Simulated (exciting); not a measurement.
# InRh (Pm-3m) in exciting: a series of runs, part 2 of 2

exciting sodium.

### Step 4. Real-space fields, B86bPBE (atoms moved at random, drawn with an rms of 0.02 Å)

Contents of run_exciting.py:

```python
import subprocess
import xml.etree.ElementTree as ET
from ase.io import read
from ase.units import Bohr

atoms = read("InRh.cif")
rmt = {'In': 2.3, 'Rh': 2.3}  # bohr
tasks = """
<groundstate do="fromscratch" ngridk="7 7 7" rgkmax="8" gmaxvr="14" lmaxapw="10" lmaxmat="10" lmaxvr="8" stype="Methfessel-Paxton 1" swidth="0.00367493" nempty="14" ValenceRelativity="iora*" epsengy="1e-05" epspot="1e-05" maxscl="60" outputlevel="normal">
  <libxc exchange="XC_GGA_X_B86_MGC" correlation="XC_GGA_C_PBE"/>
</groundstate>
<properties>
  <chargedensityplot>
    <plot3d>
      <box grid="16 16 16">
        <origin coord="0 0 0"/>
        <point coord="1 0 0"/>
        <point coord="0 1 0"/>
        <point coord="0 0 1"/>
      </box>
    </plot3d>
  </chargedensityplot>
  <elfplot>
    <plot3d>
      <box grid="16 16 16">
        <origin coord="0 0 0"/>
        <point coord="1 0 0"/>
        <point coord="0 1 0"/>
        <point coord="0 0 1"/>
      </box>
    </plot3d>
  </elfplot>
  <exccplot>
    <plot3d>
      <box grid="16 16 16">
        <origin coord="0 0 0"/>
        <point coord="1 0 0"/>
        <point coord="0 1 0"/>
        <point coord="0 0 1"/>
      </box>
    </plot3d>
  </exccplot>
</properties>
"""

root = ET.Element("input")
ET.SubElement(root, "title").text = "InRh"
structure = ET.SubElement(root, "structure", speciespath="./", tshift="false")
crystal = ET.SubElement(structure, "crystal", scale="1.0")
for vector in atoms.cell / Bohr:
    ET.SubElement(crystal, "basevect").text = " ".join(f"{x:.12f}" for x in vector)
symbols = atoms.get_chemical_symbols()
for element in dict.fromkeys(symbols):
    species = ET.SubElement(structure, "species", speciesfile=element + ".xml", rmt=str(rmt[element]))
    for symbol, position in zip(symbols, atoms.get_scaled_positions(wrap=False)):
        if symbol == element:
            ET.SubElement(species, "atom", coord=" ".join(f"{x:.12f}" for x in position))
root.extend(ET.fromstring("<tasks>" + tasks + "</tasks>"))
ET.indent(root)
ET.ElementTree(root).write("input.xml")
subprocess.run(["exciting_smp"], check=True)
```

Contents of InRh.cif:

```cif
data_InRh
_cell_length_a 3.19600000
_cell_length_b 3.19600000
_cell_length_c 3.19600000
_cell_angle_alpha 90.00000000
_cell_angle_beta 90.00000000
_cell_angle_gamma 90.00000000
_space_group_name_H-M_alt 'P1'
_space_group_name_Hall 'P 1'
_space_group_IT_number 1
loop_
_space_group_symop_operation_xyz
'x,y,z'
loop_
_atom_site_label
_atom_site_type_symbol
_atom_site_symmetry_multiplicity
_atom_site_Wyckoff_symbol
_atom_site_fract_x
_atom_site_fract_y
_atom_site_fract_z
_atom_site_occupancy
In1 In 1 a 0.4978650000 0.4999950000 0.5016640000 1
Rh1 Rh 1 a -0.0007900000 0.0058400000 0.0022790000 1
```

Potentials or basis: all-electron LAPW+lo, shipped species files, valence relativity iora*.

Launch:

```sh
OMP_NUM_THREADS=1 python run_exciting.py
```

Log:

```text
================================================================================
EXCITING SODIUM started
[... 10 lines left out ...]

 Lattice vectors (cartesian) :
      6.0395646982      0.0000000000      0.0000000000
      0.0000000000      6.0395646982      0.0000000000
      0.0000000000      0.0000000000      6.0395646982

 Reciprocal lattice vectors (cartesian) :
      1.0403374450      0.0000000000      0.0000000000
      0.0000000000      1.0403374450      0.0000000000
[... 96 lines left out ...]
 Exchange energy                            :      -295.21549700
 Correlation energy                         :        -5.06202590
[... 374 lines left out ...]
 RMS change in effective potential (target) :  0.181282E-07  ( 0.100000E-04)
 Absolute change in total energy   (target) :  0.851060E-06  ( 0.100000E-04)
 Charge distance                   (target) :  0.596785E-08  ( 0.100000E-04)

++++++++++++++++++++++++++++++++++++++++++++++++++++++++++++++++++++++++++++++++
| Convergency criteria checked for the last 2 iterations                       +
| Convergence targets achieved. Performing final SCF iteration                 +
++++++++++++++++++++++++++++++++++++++++++++++++++++++++++++++++++++++++++++++++
 Total energy                               :    -10669.84826231
 _______________________________________________________________
 Fermi energy                               :         0.39146036
 Kinetic energy                             :     11170.02437947
 Coulomb energy                             :    -21539.42490486
 Exchange energy                            :      -295.38443721
 Correlation energy                         :        -5.06329972

 DOS at Fermi energy (states/Ha/cell)       :        63.43750088

 Electron charges :
     core                                   :        58.00000000
     core leakage                           :         0.00069650
     valence                                :        36.00000000
     interstitial                           :         3.99572273
     charge in muffin-tin spheres :
                  atom     1    In          :        46.74361687
                  atom     2    Rh          :        43.26066039
     total charge in muffin-tins            :        90.00427727
     total charge                           :        94.00000000

++++++++++++++++++++++++++++++++++++++++++++++++++++++++++++++++++++++++++++++++
[... 9 lines left out ...]
| EXCITING SODIUM stopped                                                      =
================================================================================
```

input.xml:

```text
<input>
  <title>InRh</title>
  <structure speciespath="./" tshift="false">
    <crystal scale="1.0">
      <basevect>6.039564698175 0.000000000000 0.000000000000</basevect>
      <basevect>0.000000000000 6.039564698175 0.000000000000</basevect>
      <basevect>0.000000000000 0.000000000000 6.039564698175</basevect>
    </crystal>
    <species speciesfile="In.xml" rmt="2.3">
      <atom coord="0.497865000000 0.499995000000 0.501664000000" />
    </species>
    <species speciesfile="Rh.xml" rmt="2.3">
      <atom coord="0.999210000000 0.005840000000 0.002279000000" />
    </species>
  </structure>
  <groundstate do="fromscratch" ngridk="7 7 7" rgkmax="8" gmaxvr="14" lmaxapw="10" lmaxmat="10" lmaxvr="8" stype="Methfessel-Paxton 1" swidth="0.00367493" nempty="14" ValenceRelativity="iora*" epsengy="1e-05" epspot="1e-05" maxscl="60" outputlevel="normal">
    <libxc exchange="XC_GGA_X_B86_MGC" correlation="XC_GGA_C_PBE" />
  </groundstate>
  <properties>
    <chargedensityplot>
      <plot3d>
        <box grid="16 16 16">
          <origin coord="0 0 0" />
          <point coord="1 0 0" />
          <point coord="0 1 0" />
          <point coord="0 0 1" />
        </box>
      </plot3d>
    </chargedensityplot>
    <elfplot>
      <plot3d>
        <box grid="16 16 16">
          <origin coord="0 0 0" />
          <point coord="1 0 0" />
          <point coord="0 1 0" />
          <point coord="0 0 1" />
        </box>
      </plot3d>
    </elfplot>
    <exccplot>
      <plot3d>
        <box grid="16 16 16">
          <origin coord="0 0 0" />
          <point coord="1 0 0" />
          <point coord="0 1 0" />
          <point coord="0 0 1" />
        </box>
      </plot3d>
    </exccplot>
  </properties>
</input>
```

stdout:

```text
Info(rhoplot):
 3D density plot written to RHO3D.xml

Info(potplot):
 3D Coulomb potential plot written to VCL3D.xml
 3D exchange-correlation potential plot written to VXC3D.xml

Info(elfplot): 3D ELF plot written to ELF3D.xml
```

Results:

```
Band gap on the k mesh                            : none (metal or under the smearing width)
All electrons inside the program's atomic spheres : In 46.74; Rh 43.26 (radii In 2.3, Rh 2.3 bohr)
Density of states at the Fermi level              : 2.33 states/eV per cell
```
